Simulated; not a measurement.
**CrSBr**

Method: r²SCAN, scalar-relativistic; collinear spin; PAW, 500 eV, Γ-centred 8×6×4 mesh, 0.05 eV Gaussian smearing; PAW files: the program's generated set soft_2.

```yaml
crystal:
  lattice:
    - [3.53943, 0.00000, 0.00000]
    - [0.00000, 4.75669, 0.00000]
    - [0.00000, 0.00000, 8.39680]
  atoms:
    - { symbol: Br, position: [0.00000, 0.00000, 0.66620] }
    - { symbol: Br, position: [0.50000, 0.50000, 0.33380] }
    - { symbol: Cr, position: [0.50000, 0.00000, 0.87883] }
    - { symbol: Cr, position: [0.00000, 0.50000, 0.12117] }
    - { symbol: S, position: [0.50000, 0.50000, 0.92939] }
    - { symbol: S, position: [0.00000, 0.00000, 0.07061] }
```

The chain of runs began from a structure of the Materials Project database, expanded in volume; all values here are this work's own. Such entries can be computed or ordered models and not known phases.

Magnetic state: ferromagnetic, site spin moments Cr 2.79; S -0.12 μB.

The cell above was scaled in volume, and shape and atoms were relaxed at each volume within its symmetry. Energies are counted from the cell above.

The cell is relaxed to zero pressure at this level.

```
V (Å³/atom)  ΔE (meV/atom)  P (GPa)  gap on the mesh (eV)  largest moment (μB)
      22.62            1.5     0.62                  0.94                 2.78
      23.09            0.3     0.26                  0.97                 2.79
      23.56            0.0    -0.03                  0.99                 2.79
      24.03            0.3    -0.20                  1.01                 2.79
      24.50            1.0    -0.30                  1.03                 2.79
```

**Question.** Can a bulk modulus be trusted from these points?

**Answer.** No. The energies are smooth (scatter 0.00 meV/atom), but the fit's B0′ of 18.8 is out of the usual range: the curve is too flat or too lopsided over this range, as for soft or weakly bound crystals, and a third-order form can't fix it.

Semilocal functionals underestimate band gaps, commonly by a third or more. The run wasn't fully tested for a lower electronic state. Site moments are of spin, integrated over atomic spheres. The structure is built of weakly bound layers, and this functional has no dispersion term, so their spacing and all that hangs on it (volume, the soft elastic constants, low modes, dielectric constants) are poorly given.

Run times: 5 of the runs behind this (inputs of 6 atoms) took 2 to 3 min of wall time each (median 2.7 min), on 4 threads of Arm Neoverse V2. Launch command: `dft run input.yaml --threads 4 --pin off --max-ram 7168MiB --backend cpu --events-out ev --progress --plain --runs-dir out`. The hosts were shared with other jobs. The program was a development build.
